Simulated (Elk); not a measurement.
## Density of states of Pr

Space group I4/mmm (No. 139). a = 4.389 Å, b = 4.389 Å, c = 3.772 Å, α = 90.00°, β = 90.00°, γ = 90.00°
```tsv
atom	site	symmetry	x	y	z
Pr	2a	4/mmm	0.0000	0.0000	0.0000
```

The runs use the primitive cell with vectors (-2.194, 2.194, 1.886), (2.194, -2.194, 1.886), (2.194, 2.194, -1.886) Å, to which the k mesh refers.

Structure from Materials Project entry mp-568938 (possibly hypothetical), not relaxed further.

Where the f shell is localised, expect the real compound to differ from this run without U.

Runs of this kind can end on a higher state of the open shell or of the magnetic order, so this needn't be the ground state of the method.

No spin–orbit coupling, which matters for the heavy atoms here.

Method: Elk 11.2.3 with local patches, DFT, PBE, all-electron APW+lo, Dirac cores, scalar-relativistic bands.

The runs use a Γ-centred 11×11×11 k mesh, Fermi–Dirac smearing of 0.0272 eV, R·Kmax = 8 on the mean sphere radius, lmax = 10, spin-polarised from start moments Pr up, ending with a cell moment of 2.99 μB; no run of a second program bears this one out, and levels, gaps and moments can depend on Elk's basis and start.

States per eV and cell, averaged over 0.4 eV, from -4.0 to 0.1 eV, with energies (bin centres) from the Fermi level; empty bins are left out. The partial columns, the largest 5 alone, are parts inside the muffin-tin spheres by angular momentum, or the part between the spheres (interstitial), summed over atoms of an element and both spins.

```csv
E (eV),spin-up,spin-down,Pr f,interstitial,Pr d,Pr s,Pr p
-3.9,0.01,0.00,0.00,0.00,0.00,0.00,0.00
-3.5,0.03,0.00,0.00,0.02,0.00,0.01,0.00
-3.1,0.06,0.00,0.00,0.05,0.00,0.01,0.00
-2.7,0.09,0.02,0.00,0.09,0.00,0.02,0.00
-2.3,0.15,0.05,0.00,0.15,0.01,0.04,0.01
-2.0,0.44,0.08,0.01,0.35,0.09,0.06,0.02
-1.6,0.85,0.14,0.03,0.62,0.23,0.08,0.03
-1.2,0.89,0.41,0.08,0.77,0.33,0.08,0.03
-0.8,1.32,0.79,0.56,0.95,0.48,0.07,0.04
-0.4,3.49,0.86,2.42,1.19,0.63,0.05,0.06
0.0,6.84,0.57,6.16,0.78,0.40,0.02,0.05
```

(1) Which of the resolved shells contributes most within 0.3 eV of the Fermi level?

(2) Where is the centre of the filled Pr f states between -15 eV and the top of the filled states?

Results:

(1) Pr f, with 82 % of all states there; Pr d follows with 6 %.

(2) -0.31 eV from the Fermi level.

The Elk run behind this took 2.8 min on one thread (processor not recorded). The command was `OMP_NUM_THREADS=1 elk`.
